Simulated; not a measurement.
# A sublattice moved along a line in LiPb

Method: DFT PBEsol, scalar-relativistic, plane waves, PAW. The runs took a 420 eV cutoff, a Γ-centred 14×14×14 mesh and Gaussian smearing (0.15 eV). Spin–orbit coupling is left out, which can shift energies with elements as heavy as these. No spin polarisation. Energies are free energies at this smearing, counted from the undisturbed cell; pressure is positive in compression.

The undisturbed cell (as given, not relaxed at this level; it stands at -0.3 GPa, and it needn't be the usual structure):

```
CELL_PARAMETERS angstrom
3.52200 0.00000 0.00000
0.00000 3.52200 0.00000
0.00000 0.00000 3.52200
ATOMIC_POSITIONS crystal
Li 0.50000 0.50000 0.50000
Pb 0.00000 0.00000 0.00000
```

Every Li atom is moved by x along the Cartesian unit vector (0.707, -0.707, 0.000); the cell and all other atoms stay fixed. The cell is metallic on the mesh throughout.

Question: Over the sampled range (-0.2000 to 0.1750), is the undisturbed cell the lowest point?

Answer: Yes, every other sampled point lies higher.

The scan:

| x (Å) | ΔE (meV/cell) |
| --- | --- |
| -0.2000 | 32.3 |
| -0.1000 | 8.0 |
| 0.0000 | 0.0 |
| 0.0250 | 0.5 |
| 0.0500 | 2.0 |
| 0.0750 | 4.5 |
| 0.1250 | 12.5 |
| 0.1500 | 18.0 |
| 0.1750 | 24.6 |

Timing: 9 of the runs behind this (PBEsol single point; inputs of 2 atoms) took 3.7 to 35 s of wall time each (median 25 s), on one thread of Arm Neoverse V1. Launch command: `dft run input.yaml --threads 1 --pin off --max-ram 2560MiB --backend cpu --events-out ev --progress --plain --runs-dir out`. The hosts were shared, so the times are rough. The program was a development build.
